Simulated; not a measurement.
# TiGa (P1): convergence with xc grid

Aim: find how far xc grid must go before the results for TiGa settle, at PBEsol. This setting moves, with any that are tied to it; all else stays.

Program: an electronic-structure code. These are calculated values, not measurements. Logs are shortened: lines on timing, memory, paths and dates and some standing lists are left out, and cuts for length are marked.

## 1. The cell of the first run

The typed cell holds 2 atoms: a = 2.796 Å, b = 2.796 Å, c = 3.953 Å, α = 90.00°, β = 90.00°, γ = 90.00°.

The cell comes from a database or a generator and needn't be the stable form of this composition.

The cell isn't the ideal one: atoms moved at random, drawn with an rms of 0.05 Å.

## 2. With xc grid 1

input.yaml

```yaml
crystal:
  lattice:
    - [2.7959607906, 0.0, 0.0]
    - [0.0, 2.7959607906, 0.0]
    - [0.0, 0.0, 3.95288802]
  atoms:
    - { symbol: Ga, position: [-0.005756, 0.006478, -0.001808] }
    - { symbol: Ti, position: [0.500317, 0.516252, 0.504399] }
kpoints:
  mp_grid: { grid: [5, 5, 4] }
scf:
  occupations: { method: fermi_dirac, width: 0.05 }
hamiltonian:
  xc: pbesol
  pseudopotentials: { kind: all_electron, lapw: { basis_error: 0.001 } }
output:
  forces: true
  stress: true
  eigenvalues: true
basis:
  xc_grid: 1
```

Potentials or basis: all-electron LAPW, scalar-relativistic.

Launch:

```
dft run input.yaml --threads 1 --pin off --max-ram 3072MiB --backend cpu --events-out ev --progress --plain --runs-dir out
```

Wall time 33 s (1 thread of Intel Xeon at 2.50GHz (Skylake/Cascade Lake), shared host); peak memory 0.31 GiB.

Results:

```yaml
Free_energy: -76068.6131 eV
Pressure: -2.6 GPa
Largest_force: 0.200 eV/Å
Band_gap_on_the_k_mesh: none (metal or under the smearing width)
```

## 3. With xc grid 2

Changes to input.yaml since step 2:

```diff
@@ -20,2 +20,2 @@
 basis:
-  xc_grid: 1
+  xc_grid: 2
```

Potentials or basis: all-electron LAPW, scalar-relativistic.

Launch:

```
dft run input.yaml --threads 1 --pin off --max-ram 3072MiB --backend cpu --events-out ev --progress --plain --runs-dir out
```

Run time: 35 s. Hardware: 1 thread of Intel Xeon at 2.50GHz (Skylake/Cascade Lake), shared host; peak memory 0.31 GiB.

Results:

```
Free energy            : -76068.6131 eV
Pressure               : -2.6 GPa
Largest force          : 0.200 eV/Å
Band gap on the k mesh : none (metal or under the smearing width)
```

## 4. With xc grid 3

Changes to input.yaml since step 3:

```diff
@@ -20,2 +20,2 @@
 basis:
-  xc_grid: 2
+  xc_grid: 3
```

Launch:

```
dft run input.yaml --threads 1 --pin off --max-ram 3072MiB --backend cpu --events-out ev --progress --plain --runs-dir out
```

Run time: 32 s. Hardware: 1 thread of Intel Xeon at 2.50GHz (Skylake/Cascade Lake), shared host; peak memory 0.31 GiB.

It converged, with:

```
Free energy            : -76068.6131 eV
Pressure               : -2.6 GPa
Largest force          : 0.200 eV/Å
Band gap on the k mesh : none (metal or under the smearing width)
```

## 5. With xc grid 4

Changes to input.yaml since step 4:

```diff
@@ -20,2 +20,2 @@
 basis:
-  xc_grid: 3
+  xc_grid: 4
```

Potentials or basis: all-electron LAPW, scalar-relativistic.

Launch:

```
dft run input.yaml --threads 1 --pin off --max-ram 3072MiB --backend cpu --events-out ev --progress --plain --runs-dir out
```

Standard output:

```text
Warning: RAYON_NUM_THREADS=1 ignored (pool sized by the plan → 1); use --threads N
LAPW: plane waves up to 7.970 Å⁻¹, error target 1.0e-3 eV per atom; small_component_spin mean_spin; Ti in spheres of 1.382 Å, 12 of its electrons in bands, Dirac shells []; Ga in spheres of 1.374 Å, 21 of its electrons in bands, Dirac shells [] (how accurate: hamiltonian.pseudopotentials.lapw.basis_error, Limitations)
Engine: dft, x86_64-unknown-linux-gnu
Pseudopotentials: kind: all_electron
Pseudopotential: Ga, LAPW, valence charge 21, lapw/all_electron/scalar/gaussian/Ga, Koelling and Harmon's equation, gaussian nucleus
Pseudopotential: Ti, LAPW, valence charge 12, lapw/all_electron/scalar/gaussian/Ti, Koelling and Harmon's equation, gaussian nucleus
Functional definition: PBEsol
  exchange = pbesol_x
  correlation = pbesol_c
Crystal: 2 atoms, lattice volume = 30.901 Å³
Basis set: ecut = 242.02871654930746 eV, 263 PW (Γ), exchange–correlation at level 4
Bands: 21, of which v1, the nominal top of the filled ones, is band 17 counted from 1 (16 counted from 0)
Symmetry: 1 space group operations
Space group: P1 (ITA 1), of the structure as read, at distance tolerance 3.1e-5 Å
k-points: 51 of 100 (time reversal used)
Non-local potential: Ga, projectors of the file, none
Non-local potential: Ti, projectors of the file, none
Initial density: superposition of atomic densities (chi_scale 0.1, normalization cell, long waves kept (reshape's long-wave potential 0.00 eV rms))
Initial wavefunctions: plane waves of lowest kinetic energy (no species holds an atomic orbital)
Functional: x = pbesol(κ = 0.804, μ = 0.12345679012345678), c = pbesol(β = 0.046)
iter 1 solved again at ethr=1.04e-3 eV; its pass at ethr=1.00e-1 eV (dr2=3.45e-1 eV) is discarded
SCF iter   1: F=—  HF=-76068.941541 eV  |F-HF|=—  |Δ(HF+E_count)|=         —  Δρ=2.47e-2  dr2=3.45e-1  ethr=1.04e-3  ⟨swp⟩=2.3  Hψ=7078  notcnv=0
preconditioner: auto → Kerker (q_TF=auto, 2.758 Å⁻¹)  [metal: Δε(μ)=0.092 eV  Ē_g=11.639 eV  σ=0.050 eV  W_gap=0.43  n_scr=14 (ndim 8)  ℏωp=27.5 eV  f_vac=0.000  D(μ)=1.61/eV (n_scr^D=14)]
SCF iter   2: F=—  HF=-76068.691117 eV  |F-HF|=—  |Δ(HF+E_count)|=   2.50e-1  Δρ=1.38e-2  dr2=1.36e-1  ethr=1.04e-3  ⟨swp⟩=2.1  Hψ=3371  notcnv=0
preconditioner: auto → none  [insulator: Δε(μ)=0.114 eV  Ē_g=12.483 eV  σ=0.050 eV  W_gap=0.50  n_scr=14 (ndim 8)  ℏωp=27.5 eV  f_vac=0.000  D(μ)=1.62/eV (n_scr^D=14)  ε∞_Penn≈5.9]
SCF iter   3: F=—  HF=-76068.625539 eV  |F-HF|=—  |Δ(HF+E_count)|=   6.56e-2  Δρ=6.77e-3  dr2=2.43e-2  ethr=4.11e-4  ⟨swp⟩=3.0  Hψ=3462  notcnv=0
SCF iter   4: F=—  HF=-76068.616497 eV  |F-HF|=—  |Δ(HF+E_count)|=         —  Δρ=2.45e-3  dr2=3.25e-3  ethr=7.35e-5  ⟨swp⟩=2.1  Hψ=3376  notcnv=0
the basis was enlarged: its passes take 212.2 KiB over the memory plan, 1 of 1 planned eigensolver slots
SCF iter   5: F=—  HF=-76068.613209 eV  |F-HF|=—  |Δ(HF+E_count)|=   3.29e-3  Δρ=1.32e-3  dr2=4.19e-4  ethr=9.86e-6  ⟨swp⟩=2.1  Hψ=3167  notcnv=0
SCF iter   6: F=—  HF=-76068.613151 eV  |F-HF|=—  |Δ(HF+E_count)|=   5.71e-5  Δρ=5.25e-4  dr2=7.68e-5  ethr=1.27e-6  ⟨swp⟩=2.0  Hψ=3162  notcnv=0
iter 7 solved again at ethr=1.42e-8 eV; its pass at ethr=2.33e-7 eV (dr2=4.68e-6 eV) is discarded
SCF iter   7: F=—  HF=-76068.613142 eV  |F-HF|=—  |Δ(HF+E_count)|=   9.76e-6  Δρ=1.15e-4  dr2=4.68e-6  ethr=1.42e-8  ⟨swp⟩=2.0  Hψ=5355  notcnv=0
SCF iter   8: F=-76068.613142 eV  HF=-76068.613142 eV  |F-HF|=1.24e-8  |Δ(HF+E_count)|=   2.13e-7  Δρ=1.44e-5  dr2=5.50e-8  ethr=1.42e-8  ⟨swp⟩=2.0  Hψ=3162  notcnv=0
SCF 1 converged in 8 iterations: F = -76068.613142 eV  dr2 = 5.50e-8
SCF converged after 8 iterations
Free energy (F): -76068.613142 eV
Harris-Foulkes:  -76068.613142 eV  (|F-HF|=1.24e-8)
Internal energy: -76068.598329 eV  (E = F + TS)
E sigma→0 (E₀):  -76068.605735 eV
Entropy (-TS):   -0.014813 eV (-7.406 meV/atom)
Fermi energy:    15.303838 eV
--- Per-component energies (eV) ---
  E_band       = -826.260467
  E_kinetic    = 77321.707358
  E_xc         = -3142.654242
  E_electrostatic = -150247.651445  (all electrons and nuclei)
  E_smearing   = -0.014813  (= −TS)
  E_closure    = 0.000000  (closes the sum)
  E_atoms      = -76057.061125  (free atoms, spherical and without spin; not in F)
  Σ components = -76068.613142   (vs F -76068.613142, Δ=0.00e0)
  Basis errors (estimates in eV, not in F): energy 2.0e-4 per atom: plane waves 1.5e-4 (7.8e-5 summed), levels above the bands 3.8e-45, relativity 3.3e-9, radial functions 5.2e-5, core shells 9.8e-8; eigenvalues (radial functions only) 1.5e-6; not estimated: angular momenta, meshes, grids; target (lapw.basis_error) 1.0e-3; muffin-tin radii Ti 1.382 Å, Ga 1.374 Å
--- Forces (eV/Å), atoms counted from 1 ---
  atom   1  Ga     0.06553406     0.10537791     0.15719456
  atom   2  Ti    -0.06553613    -0.10538000    -0.15719889
  max |Σ_I F_I| component: 4.33e-6 eV/Å
--- Stress (GPa, compression-positive) ---
       -2.676049       0.011952       0.032326
        0.011952      -2.680523       0.051993
        0.032326       0.051993      -2.501413
  P = ⅓ Tr σ = -2.6193 GPa (-26.193 kbar)
--- Band table (eV; the first three rows and the last of 51) ---
  k-point 0: bands = ["-127.8667", "-78.7802", "-78.7801", "-78.7271", "-41.2704", "-17.7749", "-17.3237", "-17.3235", "0.3665", "0.5469", "0.7362", "0.7365", "0.7805", "4.8498", "13.4607", "14.2486", "14.7024", "17.4145", "17.4148", "18.4378", "21.8677"]
  k-point 1: bands = ["-127.8667", "-78.7802", "-78.7801", "-78.7271", "-41.2699", "-17.7883", "-17.3234", "-17.3233", "0.3691", "0.5630", "0.7394", "0.7397", "0.7809", "5.4129", "11.3211", "14.2763", "15.4869", "17.0845", "17.0853", "18.4371", "24.2434"]
  k-point 2: bands = ["-127.8667", "-78.7802", "-78.7801", "-78.7272", "-41.2693", "-17.8017", "-17.3232", "-17.3231", "0.3717", "0.5789", "0.7427", "0.7429", "0.7814", "6.2818", "9.5752", "14.3045", "15.7880", "16.8072", "16.8084", "18.4364", "25.7345"]
  k-point 50: bands = ["-127.8664", "-78.7846", "-78.7816", "-78.7267", "-41.1870", "-17.7810", "-17.7040", "-17.4585", "0.5766", "0.5970", "0.6259", "0.6919", "0.7888", "8.8684", "12.5567", "13.2709", "15.6281", "16.2232", "16.8722", "18.7981", "19.2951"]
```

Wall time 35 s (1 thread of Intel Xeon at 2.50GHz (Skylake/Cascade Lake), shared host); peak memory 0.32 GiB.

Results:

| Item | Value |
| --- | --- |
| Free energy | -76068.6131 eV |
| Pressure | -2.6 GPa |
| Largest force | 0.200 eV/Å |
| Band gap on the k mesh | none (metal or under the smearing width) |

## 6. Result

| xc grid | energy less the tightest run, at zero smearing (meV/atom) | SCF cycles | CPU time (s) | peak memory (GiB) |
| --- | --- | --- | --- | --- |
| 1 | 0.00 | 8 | 28 | 0.31 |
| 2 | 0.00 | 8 | 28 | 0.31 |
| 3 | 0.00 | 8 | 28 | 0.31 |
| 4 | 0.00 | 8 | 30 | 0.32 |

Against the tightest run, the energy stays within 1 meV/atom from 1 on. The tightest run that finished is the yardstick and may itself not be fully converged.

Caveats: all runs use coarse meshes; the k mesh is thin for a metal, which can move the energy by tens of meV per atom.
